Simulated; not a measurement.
# VRu: energy and pressure over a range of volumes

One table from this session's results is given with a row withheld; the runs are named, their logs left out.

Program: an electronic-structure code. Level of theory: DFT PBE, scalar-relativistic. These are calculated values, not measurements.

## Starting point

The structure is tetragonal, space group P4/mmm (No. 123). Conventional cell: a = 2.960 Å, b = 2.960 Å, c = 3.090 Å, α = 90.00°, β = 90.00°, γ = 90.00°. Around V (site symmetry 4/mmm) lie 8 Ru at 2.60 Å and 6 V at 2.96 to 3.09 Å. Around Ru (site symmetry 4/mmm) lie 8 V at 2.60 Å and 6 Ru at 2.96 to 3.09 Å.

As a file:

```xyz
2
Lattice="2.9600 0.0000 0.0000 0.0000 2.9600 0.0000 0.0000 0.0000 3.0900" Properties=species:S:1:pos:R:3 pbc="T T T"
V     1.4800    1.4800    1.5450
Ru    0.0000    0.0000    0.0000
```

Structure: COD 1527436, as refined from experiment and not relaxed.

Atoms are numbered in the order of the input: V1, Ru2.

Set-up of the first run:

The input, input.yaml:

```yaml
crystal:
  lattice:
    - [2.9098208146, 0.0, 0.0]
    - [0.0, 2.9098208146, 0.0]
    - [0.0, 0.0, 3.037616999]
  atoms:
    - { symbol: V, position: [0.5, 0.5, 0.5], spin: 1.5 }
    - { symbol: Ru, position: [0.0, 0.0, 0.0] }
magnetization:
  spin_polarized: true
kpoints:
  mp_grid: { grid: [12, 12, 12] }
scf:
  occupations: { method: fermi_dirac, width: 0.03 }
hamiltonian:
  xc: pbe
  pseudopotentials: { kind: all_electron, lapw: { basis_error: 0.001 } }
output:
  forces: true
  stress: true
  eigenvalues: true
```

Started as:

```sh
$ dft run input.yaml --threads 1 --pin off --max-ram 3072MiB --backend cpu --events-out ev --progress --plain --runs-dir out
```

Among the steps run: Volume × 0.95, LAPW; Volume × 0.95, PAW; Volume × 0.95, crystal datasets; Volume × 0.975, LAPW; Volume × 0.975, PAW; Volume × 1.025, LAPW; Volume × 1.025, PAW; Volume × 1.05, LAPW; Volume × 1.05, PAW; Volume × 1.05, crystal datasets.

One of the session's tables, all rows but one given; the rest of the session is left out.

It belongs to the step «The equation of state». 

```
          method  volume (Å³/atom)  moment V1 (μB)  moment Ru2 (μB)
            LAPW            12.860            0.11             0.00
            LAPW            13.198            0.28             0.00
            LAPW            13.537            0.53            -0.02
            LAPW            13.875            0.62            -0.03
            LAPW            14.214               ?                ?
             PAW            12.860            0.09             0.00
             PAW            13.198            0.25             0.00
             PAW            13.537            0.50            -0.02
             PAW            13.875            0.59            -0.03
             PAW            14.214            0.66            -0.05
crystal datasets            12.860            0.11             0.00
crystal datasets            13.537            0.50            -0.02
crystal datasets            14.214            0.67            -0.05
```

Estimate the missing values for LAPW, 14.214.

**Answer.** moment V1 (μB): 0.69; moment Ru2 (μB): -0.05. In the column «moment V1 (μB)» it is the highest.

Caveats from the session: Other magnetic orders may lie lower; this is the state that the run reached. Warnings in the runs' records: gradients without spin orbit, seeded moment not kept, crystal datasets made.

Timing: 13 timed runs behind this (inputs of 2 atoms) took 25 s to 3.2 min of wall time each (median 1.8 min), on one thread of Arm Neoverse V1. The hosts were shared with other jobs. The program was a development build.
